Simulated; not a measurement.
# Sr2SnO4, one structure, two calculations

Cell: a computed structure from the Materials Project (it need not be an observed phase), taken as it stands.

```cif
data_Sr2SnO4
_symmetry_space_group_name_H-M 'Cmce'
_symmetry_Int_Tables_number 64
_cell_length_a 5.7240
_cell_length_b 12.5671
_cell_length_c 5.8137
_cell_angle_alpha 90.000
_cell_angle_beta 90.000
_cell_angle_gamma 90.000
loop_
_atom_site_label
_atom_site_type_symbol
_atom_site_symmetry_multiplicity
_atom_site_Wyckoff_symbol
_atom_site_fract_x
_atom_site_fract_y
_atom_site_fract_z
Sr Sr 8 f 0.5000 0.6469 0.5122
Sn Sn 4 a 0.5000 0.0000 0.5000
O7 O 8 f 0.5000 0.8373 0.4529
O11 O 8 e 0.2500 0.9831 0.7500
```

One atom of each set is listed; the run and its k-mesh use a cell of 14 atoms with edges of 6.90, 6.90, 5.81 Å.

First run. Computed with an electronic-structure code: DFT, PBE, plane waves and PAW, scalar-relativistic, 420 eV cutoff, Γ-centred 4×4×4 k-points, Fermi–Dirac smearing 0.02 eV.

| site | V_zz (10²¹ V/m²) | η |
| --- | --- | --- |
| Sr | -5.14 | 0.35 |
| Sn | -7.14 | 0.21 |
| O7 | 5.21 | 0.24 |
| O11 | 8.36 | 0.10 |

Second run. The same atoms and settings, except that the functional is r2SCAN and the cutoff is 500 eV.

Task: What does the second run give?

Result: 

```
site   V_zz     η  change of V_zz
  Sr  -5.40  0.35           -0.26
  Sn  -7.14  0.21            0.00
  O7   5.01  0.26           -0.20
 O11   8.30  0.10           -0.06
```

The largest change of V_zz is on Sr, from -5.14 to -5.40. In per cent, |V_zz| changes by +5 on Sr, 0 on Sn, -4 to -1 on O (all sites that start above 0.5). Isomer shifts (Sn against SnO₂, from the density at the nucleus and a line fitted to measured compounds for each functional; the lines scatter by about 0.1 mm/s, so smaller changes between functionals mean little): Sn 0.05 → 0.07 mm/s.

Without spin–orbit coupling (the program notes it for Sn and Sr) the gradients can shift by some per cent, and by up to a factor of two, as the program warns.
For the first run: The largest force is 0.3 eV/Å, so the atoms aren't at the calculated equilibrium and relaxing them would move these values.
For the second run: With these PAW files V_zz is typically within 2 to 3 % of all-electron values, but misses above 10 % occur on Sn.

Of two timed runs behind this (inputs of 14 atoms), the shorter took 25 s of wall time and the longer 60 s, on one thread of Arm Neoverse V2. Launch command: `dft run input.yaml --threads 1 --pin off --max-ram 2560MiB --backend cpu --events-out ev --progress --plain --runs-dir out`. The hosts were shared, so the times are rough. The program was a development build.
